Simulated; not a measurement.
**Stress against strain in KF**

```yaml
crystal:
  lattice:
    - [0.00000, 2.67350, 2.67350]
    - [2.67350, 0.00000, 2.67350]
    - [2.67350, 2.67350, 0.00000]
  atoms:
    - { symbol: K, position: [0.00000, 0.00000, 0.00000] }
    - { symbol: F, position: [0.50000, 0.50000, 0.50000] }
```

Atom numbers follow the list: K1, F2.

The cell is COD entry 9008652, as deposited and not checked against the literature; nothing was relaxed.

These are results of DFT, PBEsol, all-electron LAPW, scalar-relativistic, not measurements.

Settings: a Γ-centred 9×9×9 k mesh, Fermi–Dirac smearing of 0.01 eV, basis error target 1 meV/atom, no spin polarisation.

The strain is applied along the Cartesian axes of the cell as listed (the other components stay zero). Fractional coordinates are held (clamped ions).

σ is the change of stress from the unstrained cell, whose pressure is -0.72 GPa (positive in compression); in σ tension is positive, so slopes are stress–strain coefficients at that pressure.

Only quantities that a quadratic follows smoothly over the whole series are listed; rougher ones are left out.

```tsv
εxx = εyy	σzz (GPa)	σxx (GPa)
-0.0200	-0.57	-1.76
0.0000	0.00	0.00
0.0100	0.27	0.69
0.0200	0.52	1.28
```

Problem. Fit the series and read off the stiffness at zero strain.

Solution. Least-squares fits y = p0 + p1 x + p2 x² to the rows give σzz (GPa): p1 = 27.3, p2 = -66; σxx (GPa): p1 = 75.9, p2 = -590. So 2 C12 = 27 GPa and C11 + C12 = 76 GPa.

Problem. One run, at εxx = εyy = -0.0100, is withheld. Predict its row.

Solution. The fits give -0.28, -0.82; the run gave -0.28, -0.81.

Timing: 5 timed runs behind this (inputs of 2 atoms) took 8.9 to 10 s of wall time each (median 9.3 s), on one thread of Arm Neoverse V2 or Intel Xeon Platinum 8375C (Ice Lake). Launch command: `dft run input.yaml --threads 1 --pin off --max-ram 3072MiB --backend cpu --events-out ev --progress --plain --runs-dir out`. The hosts were shared, so the times are rough. The program was a development build.
